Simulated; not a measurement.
Method: DFT PBE, scalar-relativistic, plane waves, PAW. Settings: cutoff 420 eV, Γ-centred meshes spaced at most about 0.3 Å⁻¹, and about 0.25 Å⁻¹ or finer for metals (2π included), Gaussian smearing. No spin polarisation in the final relaxations.

Temperature and zero-point effects are left out.

Two forms of GePd₂ were relaxed alike.

A.

```xyz
3
Lattice="4.1697 0.0000 0.0000 -2.0848 3.6110 0.0000 0.0000 0.0000 3.1275" Properties=species:S:1:pos:R:3 pbc="T T T"
Ge    0.0000    0.0000    1.5637
Pd    0.0000    2.4074    2.3634
Pd    2.0848    1.2037    0.7640
```

B.

```xyz
3
Lattice="0.0000 2.9371 2.9371 2.9371 0.0000 2.9371 2.9371 2.9371 0.0000" Properties=species:S:1:pos:R:3 pbc="T T T"
Ge    2.9371    2.9371    2.9371
Pd    1.4686    1.4686    1.4686
Pd    4.4057    4.4057    4.4057
```

Question: Which is lower in energy, and by how much?

Answer: A is lower, by 7 meV/atom. A has space group P-3m1 (No. 164), 15.7 Å³/atom and no gap on its mesh; B has the fluorite type, space group Fm-3m (No. 225), 16.9 Å³/atom and no gap. Counting Ge atoms around Pd (those within 1.25 times the shortest such distance or 1.15 times the sum of covalent radii, 1.27 where that leaves under three), A has Pd 3 and B has Pd 4. The denser one is the lower, and pressure would at first widen the difference. Both come from invented guesses. A third cell relaxed alike, in P-62m (a Materials Project cell), lies 88 meV/atom below the lower of the two.

The k mesh leaves some 4 meV/atom of noise in the energy of each metallic cell. Cells relaxed within their symmetry can be saddle points.

The 7 meV/atom between A and B is too close to the mesh noise to give a firm order; the two are best read as nearly degenerate. Their geometries suggest why. The shortest Pd–Ge distances are almost equal, but A gives up one Ge neighbour per Pd in exchange for closer Pd–Pd contacts and a smaller volume, so heteroatomic bonding and metallic packing probably almost cancel.

The fluorite arrangement suits compounds such as Mg₂Ge, where charge transfer fills the Ge p shell and opens a gap. Pd and Ge are close in electronegativity, and the Pd d states take part in covalent and metallic bonding, so that advantage is largely missing here.

The clear result is the P-62m cell, 88 meV/atom below A. It agrees with the known Fe₂P-type structure of Pd₂Ge, in which Ge has a high Pd coordination, and it rules out both guesses as the ground state. Stability against decomposition into neighbouring Pd–Ge compositions remains untested.

Time and hardware: 3 of the runs behind this (PBE cell relaxation; inputs of 3 to 9 atoms) needed 41 s to 5.1 min of wall time each, on one thread of Arm Neoverse V2. Launch command: `dft run input.yaml --threads 1 --pin off --max-ram 2560MiB --backend cpu --events-out ev --progress --plain --runs-dir out`. The hosts were shared, so the times are rough. The program was a development build.
